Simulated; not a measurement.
Structure: RbCNO (Ima2) from a database structure, at its r2SCAN minimum. Space group Ima2 (No. 46), orthorhombic; a = 7.386 Å, b = 6.242 Å, c = 6.305 Å in the conventional setting, 18.17 Å³ an atom. Rb has 4 O at 3.05–3.07 Å and 4 N at 3.05–3.07 Å; C has 1 N at 1.19 Å and 1 O at 1.22 Å; N has 1 C at 1.19 Å and 4 Rb at 3.05–3.07 Å; O has 1 C at 1.22 Å and 4 Rb at 3.05–3.07 Å.

4 runs of the program on this cell differ in the functional (and in the settings that go with it). Levels are in eV from each run's valence top; v1 is the last filled band, c1 the first empty one.

Run A, mean stress 0.0 GPa (compression positive):
```
point     v5     v3     v1    c1    c2    c3
    Γ  -2.86  -0.27  -0.08  5.22  7.72  7.87
    X  -2.65  -0.31   0.00  6.59  6.74  7.47
   U₂  -2.66  -0.32  -0.04  6.69  6.79  7.34
   Λ₀  -2.66  -0.33  -0.04  6.68  6.78  7.46
    R  -2.85  -0.36  -0.23  7.24  7.24  7.64
    W  -2.81  -0.39  -0.25  7.48  7.48  7.67
```

Run B, mean stress -0.1 GPa (compression positive):
```
point     v5     v3     v1    c1    c2    c3
    Γ  -3.11  -0.29  -0.09  6.16  8.62  9.04
    X  -2.88  -0.32   0.00  7.61  7.69  8.50
   U₂  -2.89  -0.33  -0.04  7.71  7.73  8.37
   Λ₀  -2.89  -0.34  -0.04  7.70  7.72  8.48
    R  -3.08  -0.37  -0.23  8.26  8.26  8.65
    W  -3.05  -0.40  -0.26  8.54  8.54  8.72
```

Run C, mean stress -0.1 GPa (compression positive):
```
point     v5     v3     v1    c1    c2    c3
    Γ  -3.13  -0.29  -0.09  6.92  9.40  9.82
    X  -2.89  -0.33   0.00  8.38  8.46  9.28
   U₂  -2.90  -0.34  -0.04  8.48  8.50  9.14
   Λ₀  -2.90  -0.35  -0.04  8.48  8.50  9.26
    R  -3.10  -0.38  -0.24  9.03  9.03  9.42
    W  -3.06  -0.41  -0.26  9.31  9.31  9.50
```

Run D, mean stress +2.6 GPa (compression positive):
```
point     v5     v3     v1    c1    c2    c3
    Γ  -2.67  -0.27  -0.08  4.75  7.15  7.33
    X  -2.44  -0.30   0.00  6.10  6.27  6.88
   U₂  -2.45  -0.31  -0.04  6.19  6.31  6.76
   Λ₀  -2.45  -0.32  -0.04  6.19  6.30  6.87
    R  -2.64  -0.36  -0.22  6.73  6.73  7.07
    W  -2.60  -0.38  -0.25  6.96  6.96  7.11
```

**Question.** Match the runs to PBE, r2SCAN, HSE06, PBE0.

**Answer.** A is r2SCAN, B is HSE06, C is PBE0, D is PBE. In order of the gap: PBE 4.75, r2SCAN 5.22, HSE06 6.16, PBE0 6.92 eV.

No spin polarisation and no zero-point or thermal motion.

The runs are scalar-relativistic, without spin-orbit coupling.

The stress of a hybrid is loosely converged in these runs.

The meshes of the hybrids are coarse, so their gaps aren't converged to the digits shown.

Wall times with 8 atoms in the input: PBE band structure, 3.9 s; r2SCAN single point, 5 s; PBE relaxation, 18 s; r2SCAN relaxation, 24 s; PBE0 single point, 51 s; HSE06 single point, 52 s. They ran on 4 threads of AMD EPYC 9R45 (Zen 5). Launch command: `dft run input.yaml --threads 4 --pin off --max-ram 5529MiB --backend cpu --events-out ev --progress --plain --runs-dir out`. The times give a sense of scale, and aren't a controlled comparison. The hosts were shared with other jobs. The program was a development build.
